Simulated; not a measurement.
# GaSe under changes of volume

One of the cells (26.845 Å³/atom); the others are scaled copies at fixed shape and fractional positions:

```
CELL_PARAMETERS angstrom
1.88709 1.08951 8.70470
-1.88709 1.08951 8.70470
0.00000 -2.17902 8.70470
ATOMIC_POSITIONS crystal
Se 0.57597 0.57597 0.57597
Se 0.75767 0.75767 0.75767
Ga 0.95354 0.95354 0.95354
Ga 0.04681 0.04681 0.04681
```

Measurements of this composition are mostly on another form, of space group No. 187.

* Program: an electronic-structure code
* Functional: PBEsol
* Potentials or basis: all-electron LAPW, scalar-relativistic
* Cutoff: 326 eV (chosen from the basis error)
* Basis error allowed: 0.001 eV/atom
* k mesh: 8 × 8 × 8
* Occupations: fermi-dirac, width 0.05 eV
* Spin: no spin polarisation

```tsv
volume (Å³/atom)	energy over the lowest point (meV/atom)	pressure (GPa)	gap on the mesh (eV)	largest force (eV/Å)
25.235	11.96	3.1	1.54	0.574
25.772	3.83	1.8	1.44	0.386
26.308	0.00	0.5	1.35	0.212
26.845	0.03	-0.5	1.26	0.051
27.382	3.50	-1.5	1.18	0.106
27.919	?	?	?	?
28.456	19.34	-3.2	1.04	0.373
```

What does the run at 27.919 Å³/atom give?

Energy over the lowest point 10.04 meV/atom; pressure -2.4 GPa; gap on the mesh 1.11 eV; largest force 0.244 eV/Å.

Worked out: A Birch-Murnaghan fit of order 3 (a polynomial in V^(-2/3)) to the other rows has its minimum at 26.57 Å³/atom with B0 = V·E''(V) = 54 GPa and B' = 4.6 at fixed shape and positions, which overstates the stiffness. It gives 10.04 meV/atom at 27.919 Å³/atom, against the run's 10.04, and -dE/dV = -2.4 GPa, against -2.4. A parabola through the other rows of the gap, of slope -3.68 eV per unit of ln V (its deformation potential) there, gives 1.11 eV, against the run's 1.11.

Energies are extrapolated to zero smearing.

A mesh can miss the band edges. Spin-orbit coupling on Ga, Se is left out.

Time and hardware: 7 timed runs behind this (PBEsol single point; inputs of 4 atoms) took 1.8 to 1.9 min of wall time each (median 1.8 min), on 2 threads of Arm Neoverse V2. Launch command: `dft run input.yaml --threads 2 --pin off --max-ram 8192MiB --backend cpu --events-out ev --progress --plain --runs-dir out`. The hosts were shared, and the program was a development build.
